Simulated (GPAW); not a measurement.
The system is MoSeS, a slab with vacuum.

```
Mo Se S
1.0
     3.24981    0.00000    0.00000
    -1.62490    2.81442    0.00000
     0.00000    0.00000   22.18204
Mo Se S
2 2 2
Direct
  0.66667 0.33333 0.45028
  0.33333 0.66667 0.15159
  0.33333 0.66667 0.37457
  0.33333 0.66667 0.52594
  0.66667 0.33333 0.22068
  0.66667 0.33333 0.08254
```

Base run:

| Property | Result |
| --- | --- |
| Program | GPAW 26.7.0 |
| Functional | PBEsol |
| Potentials or basis | PAW data sets generated in the run's folder for this functional |
| Cutoff | 600 eV |
| Basis | pw |
| k mesh | 6 × 6 × 1 |
| Occupations | fermi-dirac, width 0.05 eV |
| Spin | no spin polarisation |

Its results: band gap on the k mesh 0.70 eV, direct; largest force 0.167 eV/Å.

Task: The run is repeated on the same cell with these changes: functional from PBEsol to r2SCAN; potentials or basis from PAW data sets generated in the run's folder for this functional to GPAW PAW data sets (gpaw-data 1.2.1). What comes out?

Result: Band gap on the k mesh 0.76 eV, direct; largest force 0.024 eV/Å.

Caveats: the PAW data sets were made with another functional, which shifts forces and pressure a little (some runs).

Not every run made on this cell is shown here.

Wall time of the runs with 6 atoms in the input: PBEsol band structure, 7.2 min on one thread of Arm Neoverse V1; r2SCAN band structure, 16 min on one thread of Arm Neoverse V2. Each time covers all that its run computed. The hosts were shared, so the times are rough.
